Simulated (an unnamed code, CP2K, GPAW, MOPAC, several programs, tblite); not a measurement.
## What each method gives for Mg3ZnO4 (Cmmm)

An 8-atom cell of Mg3ZnO4 (Cmmm) from a materials database, relaxed with r2SCAN in the unnamed code, was computed with several methods. The symmetry is Cmmm (No. 65, orthorhombic); conventional cell a = 5.965 Å, b = 8.440 Å, c = 2.987 Å, 9.40 Å³ an atom. Mg is surrounded by 6 O at 2.09 Å; Mg is surrounded by 6 O at 2.11 Å; Zn is surrounded by 6 O at 2.13 Å; O is surrounded by 5 Mg at 2.09–2.11 Å and 1 Zn at 2.13 Å; O is surrounded by 4 Mg at 2.09–2.11 Å and 2 Zn at 2.13 Å. Calculated for a static, non-magnetic cell.

```xyz
8
Lattice="2.9826 -4.2201 0.0000 2.9826 4.2201 0.0000 0.0000 0.0000 2.9872" Properties=species:S:1:pos:R:3 pbc="T T T"
Mg    2.9826    0.0000    0.0000
Mg    1.4913    2.1100    1.4936
Mg    1.4913   -2.1100    1.4936
Zn    0.0000    0.0000    0.0000
O     2.9826    2.0878    0.0000
O     4.4455    0.0000    1.4936
O     1.5197    0.0000    1.4936
O     2.9826   -2.0878    0.0000
```

Gaps and times are for a single point on this cell; volume and bulk modulus come from each method's own relaxation or energy curve at fixed shape, which is too stiff where a cell has free coordinates or axes. Times are rough, from shared hosts (Arm Neoverse V1), and each method has its own mesh and cell size. A dagger marks a closed or tiny gap in a crystal that DFT finds insulating: a failure of the method or a wrong SCF state. A double dagger marks a value from a curve with shape and coordinates held. PM6 (MOPAC), PM7 (MOPAC), GFN1-xTB (tblite) treat a cluster of cells at its zone centre, which samples few k points: where these miss a band edge, the gap comes out too large for that reason alone. Gaps from k meshes are read at a limited set of points (mesh, symmetry points, PBE's band edges), so each method's own least gap may be somewhat smaller. xTB and the PM methods were fitted mostly to molecules, and can miss a solid's gap by electronvolts. Minimal bases can be far off for gaps. GLLB-SC's gap includes the derivative discontinuity. d marks a direct gap, i an indirect one (no mark: not told apart), a dash a value that wasn't computed or didn't pass its checks.

```tsv
method	kind	gap (eV)	own volume (Å³/atom)	bulk modulus (GPa)	atoms computed	processor time
light PBE (260 eV, its own mesh)	light plane-wave	3.38 i	–	–	8	2 s
GFN1-xTB (tblite)	tight binding	0.00†	–	–	96	–
PM7 (MOPAC)	semi-empirical	3.00	–	–	96	–
PBE	semilocal	3.45 i	9.76	153‡	8	13 s
PM6 (MOPAC)	semi-empirical	2.94	–	–	96	–
PBE/SZV (CP2K)	small basis	1.63 i	–	–	8	–
r2SCAN	semilocal	4.21 i	9.40	173‡	8	32 s
PBE/DZVP (CP2K)	small basis	3.29 i	–	–	8	–
GLLB-SC (GPAW)	model potential	5.88	–	–	8	–
```

Against r2SCAN (4.21 eV) and with closed or daggered gaps left aside, the nearest gap at the points sampled is that of PBE (-0.76 eV) and the farthest that of PBE/SZV (CP2K) (-2.59 eV). r2SCAN is only a yardstick of convenience: semilocal gaps usually lie below measured ones, which GLLB-SC and hybrids aim to mend.

Runs without a result: GFN2-xTB (tblite) (single point).
